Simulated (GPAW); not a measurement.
# ZnS (Wurtzite-2H) (P6_3mc) in GPAW: further runs

One crystal, ZnS (Wurtzite-2H), is run at these levels: OLYP, OLYP+D3; tasks: relaxation of cell and atoms.

Program: GPAW 26.7.0. These are calculated values, not measurements. Logs are shortened: lines on timing, memory, paths and dates and some standing lists are left out, and cuts for length are marked. The log counts tension as positive stress, the text compression.

## (1) The structure

It takes space group P6_3mc (No. 186, hexagonal). The conventional cell has a = 3.811 Å, b = 3.811 Å, c = 6.234 Å, α = 90.00°, β = 90.00°, γ = 120.00°. Zn (site symmetry 3m) is surrounded by 4 S at 2.31 to 2.40 Å. S (site symmetry 3m) has 4 Zn at 2.31 to 2.40 Å as nearest neighbours.

## (2) Relaxation of cell and atoms, OLYP, target pressure -1 GPa, at which the enthalpy is minimised

Input file run.py:

```python
from ase.filters import FrechetCellFilter
from ase.io import read, write
from ase.optimize import BFGS
from ase.units import GPa
from gpaw import GPAW, PW, setup_paths

setup_paths.insert(0, '.')

atoms = read('POSCAR')

calc = GPAW(mode=PW(600),
            xc='GGA_X_OPTX+GGA_C_LYP',
            kpts={'size': (6, 6, 3), 'gamma': True},
            occupations={'name': 'fermi-dirac', 'width': 0.05},
            nbands=31,
            convergence={'density': 1e-06, 'energy': 1e-06, 'eigenstates': 1e-10},
            eigensolver='davidson',
            maxiter=150,
            txt='gpaw.txt')
atoms.calc = calc
opt = BFGS(FrechetCellFilter(atoms, scalar_pressure=-1 * GPa), trajectory='relax.traj', logfile='-')
done = opt.run(fmax=0.02, steps=100)
calc.write('gs.gpw')
write('result.traj', atoms)
print('Converged:', done)
print('Cell:', atoms.cell.cellpar().round(4))
print('Volume:', round(atoms.get_volume(), 4))
print(atoms.get_scaled_positions().round(5))
```

Input file POSCAR:

```
ZnS
1.0
    3.8110000000      0.0000000000      0.0000000000
   -1.9055000000      3.3004228138      0.0000000000
    0.0000000000      0.0000000000      6.2340000000
Zn S
2 2
Direct
    0.6666666667      0.3333333333      0.5000000000
    0.3333333333      0.6666666667      0.0000000000
    0.6666666667      0.3333333333      0.8850000000
    0.3333333333      0.6666666667      0.3850000000
```

Potentials or basis: PAW data sets generated in the run's folder for this functional, pw.

Launch:

```bash
$ gpaw-setup -f GGA_X_OPTX+GGA_C_LYP S Zn
$ OMP_NUM_THREADS=1 python run.py
```

gpaw.txt:

```text
__  _  _
 | _ |_)|_||  |
 |__||  | ||/\| - 26.7.0

Input parameters:
  mode=PW(ecut=600.0),
  convergence={'density': 1e-06, 'energy': 1e-06, 'eigenstates': 1e-10},
  eigensolver=Davidson(niter=2),
  kpts=MonkhorstPack(size=(6, 6, 3), gamma=True),
  maxiter=150,
  nbands=31,
  occupations=Occupations(name='fermi-dirac', width=0.05),
  xc=XC(name='GGA_X_OPTX+GGA_C_LYP')

Diagonalizing LCAO Hamiltonian
Converting LCAO to pw mode

            S

            Zn
        S

        Zn

Atoms  # Å, Bohr magnetons
|   | symbol |         x |        y |        z |    initial magnetic moments |
|---|--------|-----------|----------|----------|-----------------------------|
| 0 |     Zn |  1.905500 | 1.100141 | 3.117000 | ( 0.0000,  0.0000,  0.0000) |
| 1 |     Zn | -0.000000 | 2.200282 | 0.000000 | ( 0.0000,  0.0000,  0.0000) |
| 2 |      S |  1.905500 | 1.100141 | 5.517090 | ( 0.0000,  0.0000,  0.0000) |
| 3 |      S | -0.000000 | 2.200282 | 2.400090 | ( 0.0000,  0.0000,  0.0000) |

Unit cell  # Å
| periodic |         x |        y |        z |  lengths |     angles |
|----------|-----------|----------|----------|----------|------------|
|      yes |  3.811000 | 0.000000 | 0.000000 | 3.811000 |  90.000000 |
|      yes | -1.905500 | 3.300423 | 0.000000 | 3.811000 |  90.000000 |
|      yes |  0.000000 | 0.000000 | 6.234000 | 6.234000 | 120.000000 |

Number of symmetries: 6
Symmetry operations  # r_c * U_cc + t_c -> r_c
|   | kind |            matrix            |
|---|------|------------------------------|
| 0 |  σ   |  1, 1, 0,  0,-1, 0,  0, 0, 1 |
| 1 |  E   |  1, 0, 0,  0, 1, 0,  0, 0, 1 |
| 2 |  C3  |  0, 1, 0, -1,-1, 0,  0, 0, 1 |
| 3 |  σ   |  0,-1, 0, -1, 0, 0,  0, 0, 1 |
| 4 |  σ   | -1, 0, 0,  1, 1, 0,  0, 0, 1 |
| 5 |  C3  | -1,-1, 0,  1, 0, 0,  0, 0, 1 |
[... 126 lines left out ...]
convergence criteria:
- Maximum integral of absolute [dens]ity change: 1e-06 electrons / valence electron
- Maximum [total energy] change in last 3 cyles: 1e-06 eV / valence electron
- Maximum integral of absolute [eigenst]ate change: 1e-10 eV^2 / valence electron
maximum number of iterations: 150

SCF iterations
|iter     | |      energy | eigst |  dens |
|---------|-|-------------|-------|-------|
|iter:   1| |  -11.812680 | +0.39 |       |
|iter:   2| |  -11.838083 | -0.36 | -1.16 |
|iter:   3| |  -11.344661 | -0.92 | -1.20 |
|iter:   4| |  -11.371412 | -1.92 | -1.79 |
|iter:   5| |  -11.380678 | -2.39 | -2.18 |
|iter:   6| |  -11.381659 | -3.10 | -2.78 |
|iter:   7| |  -11.382069 | -3.78 | -3.21 |
|iter:   8| |  -11.382205 | -4.42 | -3.60 |
|iter:   9| |  -11.382220 | -5.06 | -3.98 |
|iter:  10| |  -11.382223c| -5.69 | -4.58 |
|iter:  11| |  -11.382223c| -6.15 | -4.93 |
|iter:  12| |  -11.382223c| -6.47 | -5.17 |
|iter:  13| |  -11.382223c| -6.90 | -5.65 |
|iter:  14| |  -11.382223c| -7.21 | -6.19c|
|iter:  15| |  -11.382223c| -7.63 | -6.64c|
|iter:  16| |  -11.382223c| -8.16 | -6.81c|
|iter:  17| |  -11.382223c| -8.63 | -7.24c|
|iter:  18| |  -11.382223c| -9.08 | -7.32c|
|iter:  19| |  -11.382223c| -9.49 | -7.72c|
|iter:  20| |  -11.382223c| -9.86 | -7.99c|
|iter:  21| |  -11.382223c|-10.13c| -8.22c|
[... 48 lines left out ...]
Stress tensor  # eV/Ang^3
|         x |         y |         z |
|-----------|-----------|-----------|
| -0.040321 |  0.000000 |  0.000000 |
|  0.000000 | -0.040321 |  0.000000 |
|  0.000000 |  0.000000 | -0.025332 |

Forces  # eV/Ang
|       x |        y |        z |
|---------|----------|----------|
| 0.00000 |  0.00000 |  0.33187 |  # Zn   0
| 0.00000 | -0.00000 |  0.33187 |  # Zn   1
| 0.00000 |  0.00000 | -0.33186 |  # S    2
| 0.00000 |  0.00000 | -0.33186 |  # S    3

Interpolating wave functions to new cell

            S

            Zn
        S
[... 225 lines left out ...]
Stress tensor  # eV/Ang^3
|         x |         y |         z |
|-----------|-----------|-----------|
| -0.034404 |  0.000000 |  0.000000 |
|  0.000000 | -0.034404 |  0.000000 |
|  0.000000 |  0.000000 | -0.023154 |

Forces  # eV/Ang
|       x |       y |        z |
|---------|---------|----------|
| 0.00000 | 0.00000 |  0.27311 |  # Zn   0
| 0.00000 | 0.00000 |  0.27311 |  # Zn   1
| 0.00000 | 0.00000 | -0.27310 |  # S    2
| 0.00000 | 0.00000 | -0.27310 |  # S    3

Interpolating wave functions to new cell

            S

            Zn
        S

        Zn

Atoms  # Å, Bohr magnetons
|   | symbol |         x |        y |        z |    initial magnetic moments |
|---|--------|-----------|----------|----------|-----------------------------|
| 0 |     Zn |  1.958370 | 1.130666 | 3.217158 | ( 0.0000,  0.0000,  0.0000) |
| 1 |     Zn | -0.000000 | 2.261331 | 0.038350 | ( 0.0000,  0.0000,  0.0000) |
| 2 |      S |  1.958370 | 1.130666 | 5.588142 | ( 0.0000,  0.0000,  0.0000) |
| 3 |      S | -0.000000 | 2.261331 | 2.409334 | ( 0.0000,  0.0000,  0.0000) |

Unit cell  # Å
| periodic |         x |        y |         z |  lengths |     angles |
|----------|-----------|----------|-----------|----------|------------|
|      yes |  3.916741 | 0.000000 | -0.000000 | 3.916741 |  90.000000 |
|      yes | -1.958370 | 3.391997 |  0.000000 | 3.916741 |  90.000000 |
|      yes | -0.000000 | 0.000000 |  6.357616 | 6.357616 | 120.000000 |

Number of symmetries: 6
Symmetry operations  # r_c * U_cc + t_c -> r_c
|   | kind |            matrix            |
|---|------|------------------------------|
| 0 |  σ   |  1, 1, 0,  0,-1, 0,  0, 0, 1 |
| 1 |  E   |  1, 0, 0,  0, 1, 0,  0, 0, 1 |
| 2 |  C3  |  0, 1, 0, -1,-1, 0,  0, 0, 1 |
| 3 |  σ   |  0,-1, 0, -1, 0, 0,  0, 0, 1 |
| 4 |  σ   | -1, 0, 0,  1, 1, 0,  0, 0, 1 |
| 5 |  C3  | -1,-1, 0,  1, 0, 0,  0, 0, 1 |
[... 195 lines left out ...]
Gap: 2.374 eV
Transition (v -> c):
  (s=0, k=0, n=17, [0.00, 0.00, 0.00]) -> (s=0, k=0, n=18, [0.00, 0.00, 0.00])
No difference between direct/indirect transitions

Stress tensor  # eV/Ang^3
|         x |        y |         z |
|-----------|----------|-----------|
|  0.000874 | 0.000000 |  0.000000 |
|  0.000000 | 0.000874 |  0.000000 |
| -0.000000 | 0.000000 | -0.007311 |

Forces  # eV/Ang
|        x |       y |        z |
|----------|---------|----------|
|  0.00000 | 0.00000 | -0.11115 |  # Zn   0
| -0.00000 | 0.00000 | -0.11115 |  # Zn   1
|  0.00000 | 0.00000 |  0.11109 |  # S    2
| -0.00000 | 0.00000 |  0.11110 |  # S    3
[... 227 lines left out ...]
Gap: 2.326 eV
Transition (v -> c):
  (s=0, k=0, n=17, [0.00, 0.00, 0.00]) -> (s=0, k=0, n=18, [0.00, 0.00, 0.00])
No difference between direct/indirect transitions

Stress tensor  # eV/Ang^3
|        x |        y |         z |
|----------|----------|-----------|
| 0.004775 | 0.000000 | -0.000000 |
| 0.000000 | 0.004775 |  0.000000 |
| 0.000000 | 0.000000 | -0.003893 |

Forces  # eV/Ang
|        x |       y |        z |
|----------|---------|----------|
| -0.00000 | 0.00000 | -0.13211 |  # Zn   0
|  0.00000 | 0.00000 | -0.13211 |  # Zn   1
|  0.00000 | 0.00000 |  0.13212 |  # S    2
|  0.00000 | 0.00000 |  0.13213 |  # S    3
[... 10 lines left out ...]
Atoms  # Å, Bohr magnetons
|   | symbol |         x |        y |        z |    initial magnetic moments |
|---|--------|-----------|----------|----------|-----------------------------|
| 0 |     Zn |  1.970233 | 1.137515 | 3.240028 | ( 0.0000,  0.0000,  0.0000) |
| 1 |     Zn | -0.000000 | 2.275029 | 0.039857 | ( 0.0000,  0.0000,  0.0000) |
| 2 |      S |  1.970233 | 1.137515 | 5.624445 | ( 0.0000,  0.0000,  0.0000) |
| 3 |      S | -0.000000 | 2.275029 | 2.424275 | ( 0.0000,  0.0000,  0.0000) |

Unit cell  # Å
| periodic |         x |         y |        z |  lengths |     angles |
|----------|-----------|-----------|----------|----------|------------|
|      yes |  3.940466 | -0.000000 | 0.000000 | 3.940466 |  90.000000 |
|      yes | -1.970233 |  3.412544 | 0.000000 | 3.940466 |  90.000000 |
|      yes | -0.000000 |  0.000000 | 6.400341 | 6.400341 | 120.000000 |

Number of symmetries: 6
Symmetry operations  # r_c * U_cc + t_c -> r_c
|   | kind |            matrix            |
|---|------|------------------------------|
| 0 |  σ   |  1, 1, 0,  0,-1, 0,  0, 0, 1 |
| 1 |  E   |  1, 0, 0,  0, 1, 0,  0, 0, 1 |
| 2 |  C3  |  0, 1, 0, -1,-1, 0,  0, 0, 1 |
| 3 |  σ   |  0,-1, 0, -1, 0, 0,  0, 0, 1 |
| 4 |  σ   | -1, 0, 0,  1, 1, 0,  0, 0, 1 |
| 5 |  C3  | -1,-1, 0,  1, 0, 0,  0, 0, 1 |
[... 196 lines left out ...]
Stress tensor  # eV/Ang^3
|         x |         y |         z |
|-----------|-----------|-----------|
|  0.007331 | -0.000000 | -0.000000 |
|  0.000000 |  0.007331 |  0.000000 |
| -0.000000 | -0.000000 |  0.000008 |

Forces  # eV/Ang
|       x |       y |        z |
|---------|---------|----------|
| 0.00000 | 0.00000 | -0.11289 |  # Zn   0
| 0.00000 | 0.00000 | -0.11289 |  # Zn   1
| 0.00000 | 0.00000 |  0.11291 |  # S    2
| 0.00000 | 0.00000 |  0.11291 |  # S    3

Interpolating wave functions to new cell

            S

            Zn
        S
[... 464 lines left out ...]
Gap: 2.270 eV
Transition (v -> c):
  (s=0, k=0, n=17, [0.00, 0.00, 0.00]) -> (s=0, k=0, n=18, [0.00, 0.00, 0.00])
No difference between direct/indirect transitions

Stress tensor  # eV/Ang^3
|         x |        y |        z |
|-----------|----------|----------|
|  0.007721 | 0.000000 | 0.000000 |
| -0.000000 | 0.007721 | 0.000000 |
| -0.000000 | 0.000000 | 0.005453 |

Forces  # eV/Ang
|        x |        y |        z |
|----------|----------|----------|
|  0.00000 | -0.00000 | -0.01183 |  # Zn   0
| -0.00000 |  0.00000 | -0.01183 |  # Zn   1
|  0.00000 |  0.00000 |  0.01185 |  # S    2
| -0.00000 |  0.00000 |  0.01185 |  # S    3
[... 237 lines left out ...]
Forces  # eV/Ang
|        x |       y |        z |
|----------|---------|----------|
|  0.00000 | 0.00000 |  0.00598 |  # Zn   0
|  0.00000 | 0.00000 |  0.00598 |  # Zn   1
| -0.00000 | 0.00000 | -0.00598 |  # S    2
|  0.00000 | 0.00000 | -0.00598 |  # S    3

# Writing to gs.gpw (mode='')
```

It took 3.2 min on 1 thread of Intel Xeon Platinum 8488C (Sapphire Rapids), shared host; peak memory 0.26 GiB.

Results:

```yaml
Free_energy: -11.5050 eV
Relaxed_volume: 21.61 Å³/atom
Relaxed_cell: a = 3.941 Å, b = 3.941 Å, c = 6.427 Å, α = 90.00°, β = 90.00°, γ = 120.00°
Space_group_after_relaxing_to_0.05_Å: P6_3mc (No. 186)
Energy_change_on_relaxing_the_enthalpy_is_what_falls: -30.7 meV/atom
Ionic_steps: 8
Pressure_after_relaxing: -1.0 GPa
Largest_force_after_relaxing: 0.006 eV/Å
Band_gap_on_the_k_mesh: 2.28 eV, direct
```

Forces on the atoms (eV/Å):
```
Zn   0.000  0.000  0.006
Zn   0.000  0.000  0.006
S    0.000  0.000 -0.006
S    0.000  0.000 -0.006
```

The path:
```
step  energy change (eV)  largest force (eV/Å)  pressure (GPa)  volume (Å³)
   1              0.0000                0.3319            5.66        78.41
   2             -0.0294                0.2731            4.91        79.10
   3             -0.1237                0.1112            0.30        84.46
   4             -0.1227                0.1321           -0.30        85.34
   5             -0.1214                0.1129           -0.78        86.07
   6             -0.1210                0.0611           -1.09        86.53
   7             -0.1219                0.0119           -1.12        86.56
   8             -0.1227                0.0060           -1.04        86.43
```

Final structure:
```yaml
crystal:
  lattice:
    - [3.94084, 0.00000, 0.00000]
    - [-1.97042, 3.41286, 0.00000]
    - [0.00000, 0.00000, 6.42654]
  atoms:
    - { symbol: Zn, position: [0.66667, 0.33333, 0.50450] }
    - { symbol: Zn, position: [0.33333, 0.66667, 0.00450] }
    - { symbol: S, position: [0.66667, 0.33333, 0.88050] }
    - { symbol: S, position: [0.33333, 0.66667, 0.38050] }
```

Caveat: the real-space grid changes only in steps as the cell moves. Zero-point motion and thermal expansion aren't in these numbers.

## (3) Relaxation of cell and atoms, OLYP+D3

Input file run.py:

```python
from ase.calculators.mixing import SumCalculator
from ase.filters import FrechetCellFilter
from ase.io import read, write
from ase.optimize import BFGS
from dftd3.ase import DFTD3
from gpaw import GPAW, PW, setup_paths

setup_paths.insert(0, '.')

atoms = read('ZnS.cif')

calc = GPAW(mode=PW(600),
            xc='GGA_X_OPTX+GGA_C_LYP',
            kpts={'size': (6, 6, 3), 'gamma': True},
            occupations={'name': 'fermi-dirac', 'width': 0.05},
            nbands=31,
            convergence={'density': 1e-05, 'energy': 1e-05},
            eigensolver='davidson',
            maxiter=150,
            txt='gpaw.txt')
atoms.calc = SumCalculator([calc, DFTD3(method='olyp', damping='d3zero')])
opt = BFGS(FrechetCellFilter(atoms), trajectory='relax.traj', logfile='-')
done = opt.run(fmax=0.02, steps=100)
calc.write('gs.gpw')
write('result.traj', atoms)
print('Converged:', done)
print('Cell:', atoms.cell.cellpar().round(4))
print('Volume:', round(atoms.get_volume(), 4))
print(atoms.get_scaled_positions().round(5))
```

Input file ZnS.cif:

```cif
data_ZnS
_cell_length_a 3.81100000
_cell_length_b 3.81100000
_cell_length_c 6.23400000
_cell_angle_alpha 90.00000000
_cell_angle_beta 90.00000000
_cell_angle_gamma 120.00000000
_space_group_name_H-M_alt 'P6_3mc'
_space_group_name_Hall 'P 6c -2c'
_space_group_IT_number 186
loop_
_space_group_symop_operation_xyz
'x,y,z'
'x-y,x,z+1/2'
'-y,x-y,z'
'-x,-y,z+1/2'
'-x+y,-x,z'
'y,-x+y,z+1/2'
'y,x,z+1/2'
'x,x-y,z'
'x-y,-y,z+1/2'
'-y,-x,z'
'-x,-x+y,z+1/2'
'-x+y,y,z'
loop_
_atom_site_label
_atom_site_type_symbol
_atom_site_symmetry_multiplicity
_atom_site_Wyckoff_symbol
_atom_site_fract_x
_atom_site_fract_y
_atom_site_fract_z
_atom_site_occupancy
Zn1 Zn 2 b 0.6666666667 0.3333333333 0.5000000000 1
S1 S 2 b 0.6666666667 0.3333333333 0.8850000000 1
```

Potentials or basis: PAW data sets generated in the run's folder for this functional, pw.

Launch:

```bash
$ gpaw-setup -f GGA_X_OPTX+GGA_C_LYP S Zn
$ OMP_NUM_THREADS=1 python run.py
```

Run time: 2.1 min. Hardware: 1 thread of Intel Xeon Platinum 8488C (Sapphire Rapids), shared host; peak memory 0.26 GiB.

Results (log left out):

```
Free energy                            : -14.3214 eV
Relaxed volume                         : 19.01 Å³/atom
Relaxed cell                           : a = 3.778 Å, b = 3.778 Å, c = 6.153 Å, α = 90.00°, β = 90.00°, γ = 120.00°
Space group after relaxing (to 0.05 Å) : P6_3mc (No. 186)
Energy gained by relaxing              : 8.7 meV/atom
Ionic steps                            : 8
Pressure after relaxing                : 0.0 GPa
Largest force after relaxing           : 0.011 eV/Å
Band gap on the k mesh                 : 2.85 eV, direct
Dispersion energy per atom             : -0.755 eV
```

Forces on the atoms (eV/Å):
```
Zn   0.000  0.000  0.010
Zn   0.000  0.000  0.010
S    0.000  0.000 -0.011
S    0.000  0.000 -0.010
```

Stress tensor (GPa, compression positive):
```
-0.10  0.00  0.00
 0.00 -0.10  0.00
 0.00  0.00  0.11
```

Step by step:
| step | energy change (eV) | largest force (eV/Å) | pressure (GPa) | volume (Å³) |
| --- | --- | --- | --- | --- |
| 1 | 0.0000 | 0.2855 | -2.10 | 78.41 |
| 2 | -0.0079 | 0.2494 | -1.95 | 78.19 |
| 3 | -0.0306 | 0.1367 | -0.44 | 76.48 |
| 4 | -0.0329 | 0.0235 | -0.74 | 76.77 |
| 5 | -0.0334 | 0.0217 | -0.64 | 76.66 |
| 6 | -0.0348 | 0.0085 | 0.08 | 75.94 |
| 7 | -0.0348 | 0.0091 | 0.04 | 75.98 |
| 8 | -0.0349 | 0.0106 | -0.03 | 76.05 |

Final structure:
```
Zn S
1.0
     3.77761    0.00000    0.00000
    -1.88881    3.27151    0.00000
     0.00000    0.00000    6.15343
Zn S
2 2
Direct
  0.66667 0.33333 0.50437
  0.33333 0.66667 0.00437
  0.66667 0.33333 0.88063
  0.33333 0.66667 0.38062
```

Levels at points of the mesh, in eV from the valence-band top:
| k point | band 15 | band 16 | band 17 | band 18 | band 19 | band 20 | band 21 | band 22 |
| --- | --- | --- | --- | --- | --- | --- | --- | --- |
| (0.00, 0.00, 0.00) | -0.92 | -0.04 | 0.00 | 0.00 | 2.85 | 3.45 | 6.49 | 6.49 |
| (0.50, 0.50, 0.00) | -3.28 | -2.29 | -1.65 | -0.91 | 4.00 | 4.67 | 5.54 | 7.13 |

Caveat: the real-space grid changes only in steps as the cell moves.
